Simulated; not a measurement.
# Point defect: Ni on a Ge site in GeSe

All numbers below come from DFT PBE, scalar-relativistic, plane waves, PAW. Settings: 420 eV cutoff, 2×2×2 k-mesh, shifted by half a step, Gaussian smearing of 0.01 eV, collinear spin.

Host crystal, relaxed:

```yaml
crystal:
  lattice:
    - [11.19414, 0.00000, 0.00000]
    - [0.00000, 3.87971, 0.00000]
    - [0.00000, 0.00000, 4.53425]
  atoms:
    - { symbol: Ge, position: [0.12666, 0.25000, 0.12069] }
    - { symbol: Ge, position: [0.87334, 0.75000, 0.87931] }
    - { symbol: Ge, position: [0.37334, 0.75000, 0.62069] }
    - { symbol: Ge, position: [0.62666, 0.25000, 0.37931] }
    - { symbol: Se, position: [0.85256, 0.25000, 0.49934] }
    - { symbol: Se, position: [0.14744, 0.75000, 0.50066] }
    - { symbol: Se, position: [0.64744, 0.75000, 0.99934] }
    - { symbol: Se, position: [0.35256, 0.25000, 0.00066] }
```

Supercell of 32 atoms, rows in host cell vectors: 0 2 1; 0 -2 1; 1 0 0. Atoms relax at the host's cell from a start displaced at random by 0.05 Å near the defect, so other minima may exist. The cell is small, so energies carry finite-size errors of tenths of an eV. The host's Kohn–Sham gap is 0.88 eV. Atoms are taken from and returned to the elements' standard states.

Defect: Ni on a Ge site at (0.127, 0.250, 0.121) of the host cell.

(1) What is the formation energy of the neutral defect?

(2) Does the neutral defect carry a moment, and how do its surroundings relax?

Answers

(1) 1.03 eV.

(2) It changes the cell's moment by 2.00 μB. The nearest neighbours before are 1 Se at 2.59 Å, 2 Se at 2.60 Å; after relaxation the atoms near the site are 1 Se at 2.32 Å, 2 Se at 2.34 Å; the largest move is 0.65 Å.

Run times: 5 of the runs behind this took 1.4 s to 22 min of wall time each (median 17 s), on 1 to 4 threads of Arm Neoverse V1 (where recorded). Among them: PBE single point, 18 s on 4 threads; PBE relaxation, 22 min on 4 threads. Launch command of the longest: `dft run input.yaml --threads 4 --pin off --max-ram 10240MiB --backend cpu --events-out ev --progress --plain --runs-dir out`. Each time covers all that its run computed. Some machines were shared, and the program was a development build.
